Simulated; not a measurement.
## Trial inputs on TlBi$_{2}$

The reference input for the program (plane-wave DFT with PAW):

```yaml
crystal:
  lattice:
    - [5.7086645028, 0.0, 0.0]
    - [-2.8543322514, 4.9438484811, 0.0]
    - [0.0, 0.0, 3.39375558]
  atoms:
    - { symbol: Tl, position: [0.0, 0.0, 0.0] }
    - { symbol: Bi, position: [0.66666667, 0.33333333, 0.5] }
    - { symbol: Bi, position: [0.33333333, 0.66666667, 0.5] }
basis:
  ecutwfc: 420
kpoints:
  mp_grid: { grid: [3, 3, 4] }
hamiltonian:
  xc: pbe
scf:
  occupations: { method: gaussian, width: 0.1 }
output:
  forces: true
  stress: true
  eigenvalues: true
```

Command:

```bash
dft run input.yaml --threads 1 --pin off --max-ram 1331MiB --backend cpu --events-out ev --progress --plain --runs-dir out
```

The run converges in 6 SCF iterations on 9 irreducible k-points: pressure 0.65 GPa, no gap.

These settings were drawn at random to show what each does; none of the numbers is a converged property of the crystal. Each trial's input is given as a difference from the reference's; energies are extrapolated to zero smearing where there is one, and pressure is positive in compression.

Trial 1:

```diff
 basis:
-  ecutwfc: 420
+  ecutwfc: "12 Ha"
```

What does the program give?

The run converges in 6 SCF iterations on 9 irreducible k-points: energy 15.8 meV per atom above the reference, pressure 0.62 GPa, no gap. It warns that the cutoff lies under the recommended one, 420 eV for these potentials.

Trial 2:

```diff
 basis:
-  ecutwfc: 420
+  ecutwfc: 380
 hamiltonian:
-  xc: pbe
+  xc: revpbe
+  dispersion: d4
 scf:
-  occupations: { method: gaussian, width: 0.1 }
+  occupations: { method: methfessel_paxton, width: "0.005 Ry" }
 output:
+  polarization: {}
```

What happens?

The program refuses the input:

```text
Error: output.polarization with scf.occupations: <smearing|tetrahedron|explicit> — the Berry phase is that of a manifold of filled bands, the same in number at every k-point — a smearing, tetrahedron or explicit fill defines no such manifold; use scf.occupations.method: fixed on an insulating deck
```

Next try, with these keys changed back:

```diff
 scf:
-  occupations: { method: methfessel_paxton, width: "0.005 Ry" }
+  occupations: { method: gaussian, width: 0.1 }
```

The message stays the same; the change is kept.

Next try, with these keys changed back:

```diff
 output:
-  polarization: {}
```

The run converges in 6 SCF iterations on 9 irreducible k-points: pressure -1.41 GPa, no gap. It warns that the cutoff lies under the recommended one, 420 eV for these potentials.

Trial 3:

```diff
 scf:
-  occupations: { method: gaussian, width: 0.1 }
+  occupations: { method: fermi_dirac, width: "1000 K" }
+  n_extra_bands: 20
```

What does the program give?

The run converges in 6 SCF iterations on 9 irreducible k-points: energy 2.54 meV per atom below the reference, pressure 0.65 GPa, no gap.

Trial 4:

```diff
 kpoints:
-  mp_grid: { grid: [3, 3, 4] }
+  mp_grid: { grid: [4, 3, 1] }
 hamiltonian:
+  dispersion: d4
 scf:
+  n_extra_bands: 2
+  mixing: { algorithm: broyden, ndim: 2, preconditioner: kerker }
+  max_iter: 80
+  convergence: { dr2_threshold: "1e-9 eV" }
 output:
+  populations: true
```

How does this run end?

The run converges in 14 SCF iterations on 7 irreducible k-points: pressure -9.96 GPa, largest force 0.296 eV/Å, no gap. It warns that the SCF threshold is loose for the stress; that the mesh lowers the symmetry.

Trial 5:

```diff
 hamiltonian:
-  xc: pbe
+  xc: pw92
 scf:
+  n_extra_bands: 1
+  eigensolver: { mixed_precision: false }
+  max_iter: 94
```

What does the program give?

The run converges in 6 SCF iterations on 9 irreducible k-points: pressure -3.43 GPa, no gap.

Trial 6:

```diff
 basis:
+  ecutrho_ratio: 10
 scf:
+  n_extra_bands: 8
```

How does this run end?

The run converges in 6 SCF iterations on 9 irreducible k-points: energy 0.01 meV per atom above the reference, pressure 0.65 GPa, no gap.

Timing: 7 of the runs behind this (inputs of 3 atoms) needed 2.6 to 5.4 s of wall time each (median 4.1 s), on one thread (processor not recorded). Among them: revPBE+D4 single point, 3.4 s; PBE single point (4 runs), 2.6 to 5.4 s each; PBE+D4 single point, 5.3 s. The times give a sense of scale, and aren't a controlled comparison. The program was a development build.
